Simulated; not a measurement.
The system is PdAu3.

```
CELL_PARAMETERS angstrom
4.07108 0.00000 0.00000
0.00000 4.07108 0.00000
0.00000 0.00000 4.07108
ATOMIC_POSITIONS crystal
Au 0.50000 0.50000 0.00000
Au 0.50000 0.00000 0.50000
Au 0.00000 0.50000 0.50000
Pd 0.00000 0.00000 0.00000
```

The cell comes from a database or a generator and needn't be the stable form of this composition.

```yaml
Program: an electronic-structure code
Task: single point
Functional: PBEsol
Potentials_or_basis: all-electron LAPW, scalar-relativistic
Cutoff: 249 eV (chosen from the basis error)
Basis_error_allowed: 0.001 eV/atom
k_mesh: 7 × 7 × 7
Occupations: fermi-dirac, width 0.05 eV
Spin: no spin polarisation
```

On this cell: pressure -5.3 GPa; largest force zero by symmetry; band gap on the k mesh none (metal or under the smearing width).

The same run follows on a disturbed copy (atoms moved at random, drawn with an rms of 0.05 Å):

```
CELL_PARAMETERS angstrom
4.07108 0.00000 0.00000
0.00000 4.07108 0.00000
0.00000 0.00000 4.07108
ATOMIC_POSITIONS crystal
Au 0.49354 0.48477 0.98473
Au 0.49417 0.99145 0.49687
Au 0.99951 0.49566 0.50142
Pd 0.00170 0.00274 0.00204
```

Question: What does the disturbed cell give?

Answer: The energy (extrapolated to zero smearing) moves by +7.4 meV/atom; pressure -4.9 GPa; largest force 0.574 eV/Å; band gap on the k mesh none (metal or under the smearing width).

Forces in eV/Å, atoms in the order of the input:
```
Au   0.218  0.323  0.422
Au   0.197 -0.080 -0.147
Au  -0.197  0.075 -0.250
Pd  -0.218 -0.318 -0.024
```

Stress tensor (GPa, compression positive):
```
-4.82  0.14  0.12
 0.14 -4.98  0.01
 0.12  0.01 -4.99
```

The runs don't all hold the same shells in valence.

Time and hardware: of two timed runs behind this (PBEsol single point; inputs of 4 atoms), the shorter took 26 s of wall time and the longer 7.8 min, on 2 threads of Arm Neoverse V2. Launch command: `dft run input.yaml --threads 2 --pin off --max-ram 8192MiB --backend cpu --events-out ev --progress --plain --runs-dir out`. The hosts were shared with other jobs. The program was a development build.
